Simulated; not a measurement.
## MnPt₂ (P-3m1), symmetry broken, then relaxed

These are results of DFT PBE, scalar-relativistic, plane waves, PAW, not measurements. Cutoff 420 eV, Γ-centred 12×12×6 k-points, Gaussian smearing of 0.15 eV. Spin–orbit coupling is left out, which matters for the heavy elements here. Collinear spins, started from moments 4.1, 0.3, 0.3 μB in atom order; the magnetic state may not be the lowest. Energies are free energies at this smearing, counted from the undisturbed cell; pressure is positive in compression.

The starting cell (relaxed at this level; it needn't be the usual structure):

```
Mn Pt
1.0
     2.84605    0.00000    0.00000
    -1.42303    2.46475    0.00000
     0.00000    0.00000    6.56984
Mn Pt
1 2
Cartesian
  0.0000 0.0000 0.0000
  0.0000 1.6432 4.4911
  1.4230 0.8216 2.0788
```

The atoms are displaced (Å, in the unstrained cell):

```csv
atom,ux,uy,uz
Mn1,0.250,0.189,0.114
Pt2,-0.125,-0.094,-0.057
Pt3,-0.125,-0.094,-0.057
```

The atoms are then relaxed in that fixed cell.

Q: Does the relaxation return to the undisturbed structure?

A: Yes (up to a choice of domain or origin): same space group and volume, and an energy 0.0 meV/atom from it. The disturbance itself cost 193.4 meV/atom. The final space group reads P-3m1 (tolerance 0.05 Å) and the volume changes by 0.00 %.

Final structure:

```
Mn Pt
1.0
     2.84605    0.00000    0.00000
    -1.42303    2.46475    0.00000
     0.00000    0.00000    6.56984
Mn Pt
1 2
Direct
  0.00026 0.00016 0.00001
  0.33339 0.66669 0.68330
  0.66636 0.33315 0.31669
```

The relaxation, step by step (energy from the first step):

```csv
step,ΔE (meV/atom),largest force component (eV/Å),pressure (GPa)
1,0.0,3.211,n/a
2,-152.2,0.714,n/a
3,-192.5,0.193,n/a
4,-193.4,0.007,n/a
5,-193.4,0.007,n/a
```

Cost: 3 runs of about 12 core-minutes in all, on Intel Xeon Platinum 8488C (Sapphire Rapids) (shared hosts).